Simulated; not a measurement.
Superlattices of relaxed bulk GaAs (P6_3mc, not its usual structure, 23.69 Å³/atom, gap on the mesh 0.18 eV) and GaP in the same structure; m/n counts planes of the exchanged element, first for GaAs. Cell and atoms are relaxed, and the formation energy counts from both relaxed end members.

The calculation used an electronic-structure code, DFT PBE, scalar-relativistic, plane waves, PAW.

Cutoff 420 eV, Gaussian smearing of 0.10 eV, energies at zero smearing, symmetry of each start kept, no spin polarisation.

| start | atoms | k mesh | formation energy (meV/atom) | volume (Å³/atom) | gap on the mesh (eV) |
| --- | --- | --- | --- | --- | --- |
| 1/5 along [001] | 12 | 12×12×2 | 6.0 | 21.31 | 0.95 |
| 1/1 along [001] | 4 | 12×12×6 | 10.7 | 22.24 | 0.71 |
| 4/2 along [001] | 12 | 12×12×2 | 9.4 | 22.73 | 0.50 |
| 2/2 along [001] | 8 | 12×12×4 | 10.6 | 22.25 | 0.71 |

Cost: 4 runs of about 23 core-minutes in all, on Arm Neoverse V2 (shared hosts).